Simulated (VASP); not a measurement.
Crystal: LaF3.

```
La F
1.0
     4.12297    0.00000    0.00000
    -2.06148    3.57059    0.00000
     0.00000    0.00000    7.28085
La F
2 6
Cartesian
  2.0615 1.1902 5.4606
  0.0000 2.3804 1.8202
  0.0000 2.3804 6.6986
  2.0615 1.1902 3.0582
  0.0000 0.0000 1.8202
  0.0000 0.0000 5.4606
  0.0000 2.3804 4.2227
  2.0615 1.1902 0.5822
```

Measurements of this composition are mostly on another form, of space group No. 165.

Base run:

| Item | Value |
| --- | --- |
| Program | VASP 6.6.1 |
| Functional | PBEsol |
| Potentials or basis | VASP PAW PBE potentials, release 64 (La, F) |
| Cutoff | 520 eV |
| k mesh | 6 × 6 × 4 |
| Occupations | gaussian, width 0.5 eV |
| Spin | no spin polarisation |

Its results: band gap on the k mesh 6.19 eV, indirect (least direct gap 6.29 eV); pressure 0.0 GPa.

Question: The run is repeated on the same cell with these changes: potentials or basis from VASP PAW PBE potentials, release 64 (La, F) to VASP PAW PBE potentials, release 64 (La, F_h); cutoff from 520 eV to 900 eV; occupations from gaussian, width 0.5 eV to gaussian, width 0.02 eV. What comes out?

Answer: Band gap on the k mesh 6.20 eV, indirect (least direct gap 6.29 eV); pressure -0.7 GPa.

Caveats: the PAW data sets were made with another functional, which shifts forces and pressure a little; spin-orbit coupling is left out, which moves the levels of the heavy elements; the cutoff is under 1.25 times the usual one of these potentials, so pressure, stress and relaxed cells hold a basis-set (Pulay) error (some runs).

A k mesh can miss the band edges.

Timing: of two timed runs behind this (PBEsol single point; inputs of 8 atoms), the shorter needed 2.2 min of wall time and the longer 5.1 min, on one MPI rank of Intel Xeon 6975P-C (Granite Rapids). Launch command: `mpirun -np 1 vasp_std > vasp.out`. The hosts were shared with other jobs, which can slow a run.
